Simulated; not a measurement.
Density of states of InPt₃ (Pm-3m, a = 4.014 Å, b = 4.014 Å, c = 4.014 Å, α = 90.00°, β = 90.00°, γ = 90.00°), in states per eV and primitive cell, averaged over bins of 0.5 eV. Level of theory: DFT r2SCAN, scalar-relativistic, plane waves, PAW.

Plane waves to 500 eV, a k mesh through Γ of 10×10×10 on the computed 4-atom cell and Gaussian smearing (0.10 eV); no spin polarisation.

The cell is relaxed at this level. The states (both spins) are summed by tetrahedra on a 15×15×15 mesh at the self-consistent density. Energies are bin centres; the table starts no lower than −8 eV and ends at 6 eV, or lower where the solved bands end.

It is a metal at this level.

```
E − E_F (eV) total Pt 5d In 5p Pt 6s In 5s
       -7.80   1.30   0.41   0.13   0.27   0.47
       -7.30   0.83   0.27   0.11   0.15   0.28
       -6.80   0.75   0.24   0.18   0.22   0.08
       -6.30   2.91   1.68   0.40   0.54   0.23
       -5.80   2.00   1.22   0.33   0.38   0.03
       -5.30   4.29   3.55   0.32   0.34   0.02
       -4.80   6.77   6.10   0.31   0.24   0.03
       -4.30   4.96   4.33   0.36   0.18   0.03
       -3.80   5.78   5.17   0.38   0.13   0.02
       -3.30   5.30   4.73   0.34   0.12   0.01
       -2.80   3.39   2.98   0.22   0.10   0.02
       -2.30   5.13   4.85   0.10   0.10   0.01
       -1.80   8.35   7.90   0.12   0.21   0.01
       -1.30   5.39   4.84   0.14   0.26   0.03
       -0.80   3.46   2.82   0.13   0.14   0.22
       -0.30   3.12   2.47   0.11   0.17   0.20
        0.20   2.21   1.81   0.11   0.05   0.14
        0.70   0.32   0.22   0.07   0.01   0.01
        1.20   0.56   0.30   0.19   0.03   0.00
        1.70   2.01   1.03   0.60   0.24   0.05
        2.20   1.44   0.54   0.48   0.21   0.10
        2.70   1.15   0.33   0.40   0.21   0.11
        3.20   1.00   0.22   0.33   0.21   0.12
        3.70   1.19   0.22   0.28   0.31   0.26
        4.20   1.21   0.19   0.27   0.38   0.22
        4.70   1.26   0.18   0.26   0.53   0.10
        5.20   1.55   0.16   0.37   0.55   0.13
        5.70   1.24   0.11   0.29   0.43   0.10
```

The columns after the total are the main Löwdin projections on the occupied valence shells of the potentials; 3 others are left out. The rest of the total lies in those, in shells that are empty in the free atom, which aren't projected, and between the atoms.

Spin-orbit coupling is left out, which matters for the bands of heavy elements.

Cost: 1 run of about 1.3 core-minutes, on Arm Neoverse V1 (shared hosts).